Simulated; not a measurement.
## LaP under changes of volume

One of the cells (27.339 Å³/atom); the others are scaled copies at fixed shape and fractional positions:

```
CELL_PARAMETERS angstrom
0.00000 3.01250 3.01250
3.01250 0.00000 3.01250
3.01250 3.01250 0.00000
ATOMIC_POSITIONS crystal
La 0.00000 0.00000 0.00000
P 0.50000 0.50000 0.50000
```

```yaml
Program: an electronic-structure code
Functional: LDA
Potentials_or_basis: all-electron LAPW, scalar-relativistic
Cutoff: 151 eV (chosen from the basis error)
Basis_error_allowed: 0.001 eV/atom
k_mesh: 8 × 8 × 8
Occupations: fermi-dirac, width 0.05 eV
Spin: no spin polarisation
```

```tsv
volume (Å³/atom)	energy over the lowest point (meV/atom)	pressure (GPa)
25.699	2.33	1.6
26.245	0.00	-0.2
26.792	3.30	-1.8
27.339	11.70	-3.2
27.886	24.76	-4.5
28.432	42.03	-5.7
28.979	?	?
```

**Question.** What does the run at 28.979 Å³/atom give?

**Answer.** Energy over the lowest point 63.13 meV/atom; pressure -6.7 GPa.

Worked out: A Birch-Murnaghan fit of order 3 (a polynomial in V^(-2/3)) to the other rows has its minimum at 26.19 Å³/atom with B0 = V·E''(V) = 80 GPa and B' = 3.5. It gives 63.18 meV/atom at 28.979 Å³/atom, against the run's 63.13, and -dE/dV = -6.7 GPa, against -6.7.

Energies are extrapolated to zero smearing.

Cost: 7 timed runs behind this (LDA single point; inputs of 2 atoms) took 2.3 to 3.6 s of wall time each (median 2.5 s), on 2 threads of AMD EPYC 7R43 (Zen 3). Launch command: `dft run input.yaml --threads 2 --pin off --max-ram 6144MiB --backend cpu --events-out ev --progress --plain --runs-dir out`. The hosts were shared with other jobs. The program was a development build.
